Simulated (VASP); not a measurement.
# GaP (P6_3mc) in VASP: a series of runs, part 2 of 3

VASP 6.6.1. Earlier steps stand in the parts before.

**3. Dielectric tensor, LDA**

INCAR reads:

```
SYSTEM = GaP
  PREC = Accurate
  ENCUT = 600
  EDIFF = 1E-8
  ISMEAR = 0
  SIGMA = 0.03
  LREAL = .False.
  LASPH = .True.
  NELM = 80
  ALGO = Normal
  ISIF = 2
  LWAVE = .False.
  LCHARG = .False.
  LEPSILON = .True.
  KPAR = 2
```

KPOINTS reads:

```
regular mesh
0
Gamma
  15 15 7
  0 0 0
```

POSCAR reads:

```
GaP                                     
1.0
    3.8004826717      0.0000000000      0.0000000000
   -1.9002413358      3.2913145403      0.0000000000
    0.0000000000      0.0000000000      6.2673310162
  Ga              P             
     2     2
Direct
     0.6666666699999979    0.3333333300000021    0.5000930789675886
     0.3333333300000021    0.6666666699999979    0.0000930789675886
     0.6666666699999979    0.3333333300000021    0.8739069210324066
     0.3333333300000021    0.6666666699999979    0.3739069210323995
```

Potentials or basis: VASP PAW LDA potentials, release 64 (Ga_d, P).

Command:

```
> cat potpaw_LDA.64/Ga_d/POTCAR potpaw_LDA.64/P/POTCAR > POTCAR
> mpirun -np 2 vasp_std > vasp.out
```

OUTCAR:

```text
SYSTEM = GaP
   PREC = Accurate
   ENCUT = 600
   EDIFF = 1E-8
   ISMEAR = 0
   LREAL = .False.
   LASPH = .True.
   NELM = 80
   ISIF = 2
   LEPSILON = .True.

 ion  position               nearest neighbor table
   1  0.667  0.333  0.500-   4 2.33   4 2.33   4 2.33   3 2.34
   2  0.333  0.667  0.000-   3 2.33   3 2.33   3 2.33   4 2.34
   3  0.667  0.333  0.874-   2 2.33   2 2.33   2 2.33   1 2.34
   4  0.333  0.667  0.374-   1 2.33   1 2.33   1 2.33   2 2.34

  LATTYP: Found a hexagonal cell.
 ALAT       =     3.8004826717
 C/A-ratio  =     1.6490881705

  Lattice vectors:

 A1 = (   3.8004826717,   0.0000000000,   0.0000000000)
 A2 = (  -1.9002413358,   3.2913145403,   0.0000000000)
 A3 = (   0.0000000000,   0.0000000000,   6.2673310162)

Analysis of symmetry for initial positions (statically):
=====================================================================
 Subroutine PRICEL returns:
 Original cell was already a primitive cell.

 Routine SETGRP: Setting up the symmetry group for a
 hexagonal supercell.

 Subroutine GETGRP returns: Found 12 space group operations
 (whereof  6 operations were pure point group operations)
 out of a pool of 24 trial point group operations.

The static configuration has the point symmetry C_3v.
 The point group associated with its full space group is C_6v.

Analysis of symmetry for dynamics (positions and initial velocities):
=====================================================================
 Subroutine PRICEL returns:
 Original cell was already a primitive cell.

 Routine SETGRP: Setting up the symmetry group for a
 hexagonal supercell.

 Subroutine GETGRP returns: Found 12 space group operations
 (whereof  6 operations were pure point group operations)
 out of a pool of 24 trial point group operations.

The dynamic configuration has the point symmetry C_3v.
 The point group associated with its full space group is C_6v.

 Subroutine INISYM returns: Found 12 space group operations
 (whereof  6 operations are pure point group operations),
 and found     1 'primitive' translations

----------------------------------------------------------------------------------------

                                     Primitive cell

  volume of cell :      78.3954

  direct lattice vectors                    reciprocal lattice vectors
     3.800482672  0.000000000  0.000000000     0.263124473  0.151914985  0.000000000
    -1.900241336  3.291314540  0.000000000     0.000000000  0.303829971  0.000000000
     0.000000000  0.000000000  6.267331016     0.000000000  0.000000000  0.159557553

  length of vectors
     3.800482672  3.800482672  6.267331016     0.303829971  0.303829971  0.159557553

  position of ions in fractional coordinates (direct lattice)
     0.666666670  0.333333330  0.500093079
[... 734 lines left out ...]
  Direction    XX          YY          ZZ          XY          YZ          ZX
  --------------------------------------------------------------------------------------
  -------------------------------------------------------------------------------------
  Total       -0.0126552     -0.0126552      0.0129393     -0.0000000      0.0000000      0.0000000
  in kB       -0.2586363     -0.2586363      0.2644413     -0.0000000      0.0000000      0.0000000
  external PRESSURE =      -0.0842771 kB  Pullay stress =       0.0000000 kB

 VOLUME and BASIS-vectors are now :
 -----------------------------------------------------------------------------
  energy-cutoff  :      600.00
  volume of cell :       78.40
      direct lattice vectors                 reciprocal lattice vectors
     3.800482672  0.000000000  0.000000000     0.263124473  0.151914985  0.000000000
    -1.900241336  3.291314540  0.000000000     0.000000000  0.303829971  0.000000000
     0.000000000  0.000000000  6.267331016     0.000000000  0.000000000  0.159557553

 POSITION                                       TOTAL-FORCE (eV/Angst)
 -----------------------------------------------------------------------------------
      1.90024      1.09710      3.13425         0.000000     -0.000000      0.001166
     -0.00000      2.19421      0.00058        -0.000000      0.000000      0.001166
      1.90024      1.09710      5.47706        -0.000000      0.000000     -0.001166
     -0.00000      2.19421      2.34340         0.000000      0.000000     -0.001166
 -----------------------------------------------------------------------------------
    total drift:                               -0.000008      0.000005     -0.000257

  FREE ENERGIE OF THE ION-ELECTRON SYSTEM (eV)
  ---------------------------------------------------
  free  energy   TOTEN  =       -20.8720657400 eV

  energy  without entropy=      -20.8720657400  energy(sigma->0) =      -20.87206574

 HEAD OF MICROSCOPIC STATIC DIELECTRIC TENSOR (INDEPENDENT PARTICLE, excluding Hartree and local field effects)
 ------------------------------------------------------
          10.973106     0.000000    -0.000000
           0.000000    10.973106     0.000000
           0.000000     0.000000    11.408411
 ------------------------------------------------------

 Free energy of the ion-electron system (eV)
  ---------------------------------------------------
  ---------------------------------------------------
  free energy    TOTEN  =        -2.10910431 eV

  energy without entropy =       -2.10910431

------------------------ aborting loop because EDIFF is reached ----------------------------------------

--------------------------------------- Ionic step        2  -------------------------------------------

------------------------ aborting loop because EDIFF is reached ----------------------------------------

--------------------------------------- Ionic step        3  -------------------------------------------

 Free energy of the ion-electron system (eV)
  ---------------------------------------------------
  ---------------------------------------------------
  free energy    TOTEN  =        -2.20819262 eV

  energy without entropy =       -2.20819262

------------------------ aborting loop because EDIFF is reached ----------------------------------------

 PIEZOELECTRIC TENSOR FIELD DIRECTION 3  (e Angst)
 -----------------------------------------------------------------------------
     2.04196  0.00000 -0.00000           (  0.04938  0.00000 -0.00000)
     0.00000  2.04196 -0.00000           (  0.00000  0.04938  0.00000)
     0.00000  0.00000 -4.42042           (  0.00000  0.00000 -0.09995)

 PIEZOELECTRIC TENSOR FIELD DIRECTION 3  (C/m^2)
 -----------------------------------------------------------------------------
     0.41732  0.00000 -0.00000
     0.00000  0.41732 -0.00000
     0.00000  0.00000 -0.90341

 MACROSCOPIC STATIC DIELECTRIC TENSOR (including local field effects in DFT)
 ------------------------------------------------------
          10.225962     0.000000     0.000000
           0.000000    10.225962     0.000000
           0.000000     0.000000    10.667874
 ------------------------------------------------------

 PIEZOELECTRIC TENSOR (including local field effects)  for field in x, y, z        (e  Angst)
          XX          YY          ZZ          XY          YZ          ZX
  --------------------------------------------------------------------------------
  x     0.00000    -0.00000     0.00000     0.00000     0.00000     2.03586
  y    -0.00000    -0.00000    -0.00000     0.00000     2.03586     0.00000
  z     2.04196     2.04196    -4.42042     0.00000     0.00000     0.00000

 PIEZOELECTRIC TENSOR (including local field effects)  for field in x, y, z        (C/m^2)
          XX          YY          ZZ          XY          YZ          ZX
  --------------------------------------------------------------------------------
  x     0.00000    -0.00000     0.00000     0.00000     0.00000     0.41607
  y    -0.00000    -0.00000    -0.00000     0.00000     0.41607     0.00000
  z     0.41732     0.41732    -0.90341     0.00000     0.00000     0.00000

 BORN EFFECTIVE CHARGES (including local field effects) (in |e|, cummulative output)
 ---------------------------------------------------------------------------------
 ion    1
    1     1.94447     0.00000     0.00000
    2     0.00000     1.94447     0.00000
    3     0.00000    -0.00000     2.11442
 ion    2
    1     1.94447     0.00000    -0.00000
    2     0.00000     1.94447    -0.00000
    3     0.00000     0.00000     2.11442
 ion    3
    1    -1.94447    -0.00000     0.00000
    2    -0.00000    -1.94447    -0.00000
    3    -0.00000     0.00000    -2.11442
 ion    4
    1    -1.94447    -0.00000     0.00000
    2    -0.00000    -1.94447     0.00000
    3     0.00000    -0.00000    -2.11442
```

Run time: 52 min. Hardware: 2 MPI ranks of Intel Xeon Platinum 8259CL at 2.50GHz (Skylake/Cascade Lake), shared host; peak memory 1.7 GiB.

What came out:

* Band gap on the k mesh: 1.30 eV, direct
* Electronic dielectric tensor (diagonal): 10.23, 10.23, 10.67
* Born charges (mean of the diagonal): Ga +2.00; P -2.00 e

Levels at points of the mesh, in eV from the valence-band top:
| k point | band 15 | band 16 | band 17 | band 18 | band 19 | band 20 | band 21 | band 22 |
| --- | --- | --- | --- | --- | --- | --- | --- | --- |
| (0.00, 0.00, 0.00) | -1.31 | -0.20 | 0.00 | 0.00 | 1.30 | 1.91 | 3.53 | 3.53 |

Electronic dielectric tensor:
```
10.23  0.00  0.00
 0.00 10.23  0.00
 0.00  0.00 10.67
```

Born effective charge tensors (e):
atom 1, Ga
```
1.94 0.00 0.00
0.00 1.94 0.00
0.00 0.00 2.11
```
atom 2, Ga
```
1.94 0.00 0.00
0.00 1.94 0.00
0.00 0.00 2.11
```
atom 3, P
```
-1.94  0.00  0.00
 0.00 -1.94  0.00
 0.00  0.00 -2.11
```
atom 4, P
```
-1.94  0.00  0.00
 0.00 -1.94  0.00
 0.00  0.00 -2.11
```

Caveat: an odd mesh through Γ misses points on the zone boundary, where band edges often lie.

**4. Phonons, PBEsol**

This run uses another cell than the first one, of 20.08 Å³/atom, 1.025 times its volume.

POSCAR reads:

```
GaP
1.0
    3.8318552227     -0.0000000000      0.0000000000
   -1.9159276113      3.3184839664     -0.0000000000
    0.0000000000      0.0000000000      6.3160792102
  Ga              P
     2     2
Direct
     0.6666666699999979    0.3333333300000021    0.5000455931835321
     0.3333333300000021    0.6666666699999979    0.0000455931835321
     0.6666666699999979    0.3333333300000021    0.8739544068164631
     0.3333333300000021    0.6666666699999979    0.3739544068164631
```

INCAR.step1 reads:

```
  PREC = Accurate
  ENCUT = 600
  EDIFF = 1E-8
  ISMEAR = 0
  SIGMA = 0.03
  LREAL = F
  LASPH = T
  NELM = 80
  ALGO = Fast
  ISIF = 3
  LWAVE = F
  LCHARG = F
  GGA = PS
  KPAR = 2
  IBRION = 2
  NSW = 40
  EDIFFG = -0.002
```

INCAR.step2 reads:

```
  PREC = Accurate
  ENCUT = 600
  EDIFF = 1E-8
  ISMEAR = 0
  SIGMA = 0.03
  LREAL = F
  LASPH = T
  NELM = 80
  ALGO = Fast
  ISIF = 2
  LWAVE = F
  LCHARG = F
  GGA = PS
  KPAR = 2
  IBRION = 6
  NFREE = 2
  POTIM = 0.015
  NSW = 1
```

KPOINTS reads:

```
regular mesh
0
Gamma
  9 9 4
```

Potentials or basis: VASP PAW PBE potentials, release 64 (Ga_d, P).

Command:

```
> cat potpaw_PBE.64/Ga_d/POTCAR potpaw_PBE.64/P/POTCAR > POTCAR
> cp INCAR.step1 INCAR
> mpirun -np 2 vasp_std > vasp.out
> cp CONTCAR POSCAR
> cp INCAR.step2 INCAR
> mpirun -np 2 vasp_std > vasp.out
```

OUTCAR:

```text
PREC = Accurate
   ENCUT = 600
   EDIFF = 1E-8
   ISMEAR = 0
   LREAL = F
   LASPH = T
   NELM = 80
   ISIF = 2
   GGA = PS
   IBRION = 6
   NFREE = 2
   POTIM = 0.015
   NSW = 1

 ion  position               nearest neighbor table
   1  0.667  0.333  0.500-   4 2.35   4 2.35   4 2.35   3 2.36
   2  0.333  0.667  0.000-   3 2.35   3 2.35   3 2.35   4 2.36
   3  0.667  0.333  0.874-   2 2.35   2 2.35   2 2.35   1 2.36
[... 1165 lines left out ...]
          X           Y           Z          XY          YZ          ZX
  --------------------------------------------------------------------------------
  x    -0.00000     0.00000     0.00000    -7.45878     0.00000     5.14397
  y    -7.45878     7.45878     0.00000     0.00000     5.14397     0.00000
  z     4.61372     4.61372    -8.20539     0.00000     0.00000     0.00000

 Eigenvectors and eigenvalues of the dynamical matrix
 ----------------------------------------------------

   1 f  =   10.973717 THz    68.949898 2PiTHz  366.043801 cm-1    45.383627 meV
             X         Y         Z           dx          dy          dz
      1.915928  1.106161  3.158328     0.000000   -0.000000    0.098972
     -0.000000  2.212323  0.000288     0.000000   -0.000000   -0.098972
      1.915928  1.106161  5.519965    -0.000000    0.000000   -0.700146
     -0.000000  2.212323  2.361926    -0.000000    0.000000    0.700146
[... 71 lines left out ...]
  12 f/i=    0.009444 THz     0.059337 2PiTHz    0.315010 cm-1     0.039056 meV
             X         Y         Z           dx          dy          dz
      1.915928  1.106161  3.158328    -0.000000   -0.000000   -0.588040
     -0.000000  2.212323  0.000288    -0.000000   -0.000000   -0.588040
      1.915928  1.106161  5.519965    -0.000000   -0.000000   -0.392694
     -0.000000  2.212323  2.361926    -0.000000   -0.000000   -0.392694

 ELASTIC MODULI CONTR FROM IONIC RELAXATION (kBar)
 Direction    XX          YY          ZZ          XY          YZ          ZX
 --------------------------------------------------------------------------------
 XX        -302.4243    130.3231    152.9700     -0.0000     -0.0000      0.0000
 YY         130.3231   -302.4243    152.9700     -0.0000      0.0000     -0.0000
 ZZ         152.9700    152.9700   -271.9311      0.0000     -0.0000      0.0000
 XY          -0.0000     -0.0000      0.0000   -216.3737      0.0000      0.0000
 YZ           0.0000     -0.0000     -0.0000      0.0000   -104.9810     -0.0000
 ZX           0.0000     -0.0000      0.0000      0.0000     -0.0000   -104.9811
 --------------------------------------------------------------------------------
```

OUTCAR.step1:

```text
PREC = Accurate
   ENCUT = 600
   EDIFF = 1E-8
   ISMEAR = 0
   LREAL = F
   LASPH = T
   NELM = 80
[... 837 lines left out ...]
     -0.00000      2.21232      0.00029         0.000000      0.000000      0.000129
      1.91593      1.10616      5.51997         0.000000      0.000000     -0.000129
     -0.00000      2.21232      2.36193         0.000000     -0.000000     -0.000129
 -----------------------------------------------------------------------------------
    total drift:                               -0.000008      0.000004     -0.000286

  FREE ENERGIE OF THE ION-ELECTRON SYSTEM (eV)
  ---------------------------------------------------
  free  energy   TOTEN  =       -19.8133691893 eV

  energy  without entropy=      -19.8133691893  energy(sigma->0) =      -19.81336919

 reached required accuracy - stopping structural energy minimisation
```

Run time: 7.8 min. Hardware: 2 MPI ranks of Intel Xeon Platinum 8488C (Sapphire Rapids), shared host; peak memory 0.61 GiB.

Results:

```yaml
Highest_phonon_frequency_at_Γ_LO-TO_splitting_left_out: 366 cm⁻¹
```

Phonon frequencies in cm⁻¹ (negative: imaginary):
```tsv
q point	frequencies
(0.000, 0.000, 0.000)	0 0 0 76 76 229 348 348 354 357 357 366
```

Caveat: the PAW data sets were made with another functional, which shifts forces and pressure a little.

(Part 2 of 3 ends here.)
